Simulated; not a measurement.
# KZn4P3: normal modes

This session takes KZn4P3 and sets out to relax the cell and compute the harmonic modes.

Computed with an electronic-structure code (DFT PBE, scalar-relativistic, plane waves, PAW, unless a step's input says otherwise).

### 1 The structure to begin with

It takes space group R-3m (No. 166, trigonal). Conventional cell: a = 4.045 Å, b = 4.045 Å, c = 34.184 Å, α = 90.00°, β = 90.00°, γ = 120.00°. K (site symmetry -3m) is surrounded by 6 P at 3.28 Å and 6 Zn at 3.60 Å. Zn (site symmetry 3m) has 4 P at 2.36 to 2.55 Å as nearest neighbours. Around Zn (site symmetry 3m) lie 3 P at 2.38 Å. Around P (site symmetry 3m) lie 4 Zn at 2.36 to 2.38 Å and 3 K at 3.28 Å. Around P (site symmetry -3m) lie 6 Zn at 2.55 Å.

Structure file:

```xyz
8
Lattice="2.0227 1.1678 11.3947 -2.0227 1.1678 11.3947 0.0000 -2.3356 11.3947" Properties=species:S:1:pos:R:3 pbc="T T T"
K     0.0000    0.0000   17.0920
Zn    0.0000    0.0000   10.3660
Zn    0.0000    0.0000   23.8181
Zn    0.0000    0.0000    2.9590
Zn    0.0000    0.0000   31.2250
P     0.0000    0.0000    8.0015
P     0.0000    0.0000   26.1826
P     0.0000    0.0000    0.0000
```

The structure comes from the Crystallography Open Database.

### 2 Probe: one point at the start

File input.yaml:

```yaml
crystal:
  lattice:
    - [2.02270018, 1.1678064934, 11.39467]
    - [-2.02270018, 1.1678064934, 11.39467]
    - [0.0, -2.3356129869, 11.39467]
  atoms:
    - { symbol: K, position: [0.5, 0.5, 0.5] }
    - { symbol: Zn, position: [0.30324, 0.30324, 0.30324] }
    - { symbol: Zn, position: [0.69676, 0.69676, 0.69676] }
    - { symbol: Zn, position: [0.08656, 0.08656, 0.08656] }
    - { symbol: Zn, position: [0.91344, 0.91344, 0.91344] }
    - { symbol: P, position: [0.23407, 0.23407, 0.23407] }
    - { symbol: P, position: [0.76593, 0.76593, 0.76593] }
    - { symbol: P, position: [0.0, 0.0, 0.0] }
basis:
  ecutwfc: 420
kpoints:
  mp_grid: { grid: [6, 6, 6] }
hamiltonian:
  xc: pbe
scf:
  occupations: { method: gaussian, width: 0.1 }
output:
  forces: true
  stress: true
  eigenvalues: true
```

Run with:

```sh
$ dft run input.yaml --threads 2 --pin off --max-ram 5120MiB --backend cpu --events-out ev --progress --plain --runs-dir out
```

What it wrote (excerpt; [...] marks lines left out):

```text
Warning: RAYON_NUM_THREADS=2 ignored (pool sized by the plan → 2); use --threads N
[...]
Pseudopotentials: kind: paw
Pseudopotential: K, paw, valence charge 9, recommended cutoff 420 eV (normal), K.paw
Pseudopotential: Zn, paw, valence charge 12, recommended cutoff 420 eV (normal), Zn.paw
Pseudopotential: P, paw, valence charge 5, recommended cutoff 420 eV (normal), P.paw
Functional definition: PBE
[...]
Crystal: 8 atoms, lattice volume = 161.494 Å³
Basis set: ecut = 420 eV, 3171 PW (Γ), FFT grids on a1−a3, a2−a3, a3, exchange–correlation on 60×60×160 points (8 copies of the dense FFT grid, shifted against one another)
Bands: 44, of which v1, the nominal top of the filled ones, is band 36 counted from 1 (35 counted from 0)
[...]
Entropy (-TS):   -0.000007 eV (-0.001 meV/atom)
Fermi energy:    7.571654 eV
[...]
--- Forces (eV/Å), atoms counted from 1 ---
  atom   1  K      0.00000000     0.00000000    -0.00000000
  atom   2  Zn     0.00000000    -0.00000000     0.04235377
  atom   3  Zn     0.00000000     0.00000000    -0.04235377
  atom   4  Zn     0.00000000     0.00000000    -0.00888998
  atom   5  Zn     0.00000000    -0.00000000     0.00888998
  atom   6  P      0.00000000    -0.00000000     0.02586983
  atom   7  P      0.00000000     0.00000000    -0.02586983
  atom   8  P      0.00000000     0.00000000    -0.00000000
[...]
--- Stress (GPa, compression-positive) ---
        0.511534       0.000000       0.000000
        0.000000       0.511534      -0.000000
        0.000000      -0.000000       0.749418
  P = ⅓ Tr σ = 0.5908 GPa (5.908 kbar)
--- Band table (eV; the first three rows and the last of 32) ---
[...]
```

Wall time 9.5 s (2 threads of Intel Xeon Platinum 8488C (Sapphire Rapids), shared host); peak memory 0.65 GiB.

From the probe: pressure 0.6 GPa, largest force 0.04 eV/Å, gap on this mesh 0.48 eV. By this gap the next run takes a mesh of 12×12×12 and a smearing of 0.02 eV.

(Part 1 of 3 ends here.)
